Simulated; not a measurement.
**Electric field gradients in Sr2CaTeO6**

The cell is a COD entry whose atoms were relaxed with r2SCAN, the cell held.

Space group P2_1/c (No. 14); a = 5.7992, b = 5.8376, c = 10.0416 Å, β = 125.08°.

```csv
site,Wyckoff,site symmetry,x,y,z
Sr,4e,1,0.2577,0.4648,0.7500
Ca,2c,-1,0.0000,0.5000,0.0000
Te,2b,-1,0.5000,0.0000,0.0000
O9,4e,1,0.3545,0.2664,0.0428
O13,4e,1,0.2735,0.8069,0.0381
O17,4e,1,0.1960,0.0217,0.7722
```

One atom of each set is listed.

Level of theory: DFT, r2SCAN, plane waves and PAW, scalar-relativistic, 500 eV cutoff, Γ-centred 5×4×3 k-points, Fermi–Dirac smearing 0.02 eV.

Conventions: |V_zz| ≥ |V_yy| ≥ |V_xx|, η = (V_xx − V_yy)/V_zz, C_Q = eQV_zz/h. ν_Q = 3|C_Q|/[2I(2I − 1)].

Sr-87: I = 9/2, Q = 305.0 mb; 43Ca: I = 7/2, Q = -40.80 mb; O-17: I = 5/2, Q = -25.58 mb. Quadrupole moments are those of Pyykkö's year-2017 table.

```csv
site,atoms,first shell,C_Q (MHz),η,ν_Q (MHz)
Sr,4,8 O at 2.53–2.91 Å; also 2 O at 3.29–3.32 Å,-34.4,0.41,1.43
Ca,2,6 O at 2.28–2.29 Å,-0.391,0.57,0.028
O9,4,"1 Te at 1.93 Å, 1 Ca at 2.29 Å, 1 Sr at 2.54 Å; also 2 Sr at 2.79–2.90 Å",-6.16,0.16,0.925
O13,4,"1 Te at 1.93 Å, 1 Ca at 2.28 Å; also 3 Sr at 2.56–2.91 Å",-6.11,0.15,0.916
O17,4,"1 Te at 1.93 Å, 1 Ca at 2.28 Å, 1 Sr at 2.53 Å; also 3 Sr at 2.64–3.32 Å",-6.19,0.08,0.928
```

At O9 and O17 V_zz points along its shortest bond, to Te (within 1°) in each case. At O13 V_zz points along the shorter of its two bonds, to Te (within 2°).

Te has no stable isotope with a ground-state quadrupole moment in the table, so these sites are left out.

Without spin–orbit coupling the gradients at and beside Te can be off by some per cent, at some sites by more.

The relaxation (6 steps) took 2.2 min of wall time (8.8 min of CPU time) and 2.3 GiB at its peak, on 4 threads of Arm Neoverse V2 (aarch64; 8 cores open to the job, memory cap 8.0 GiB, no GPU), a shared host with a load of 0.4 a core.
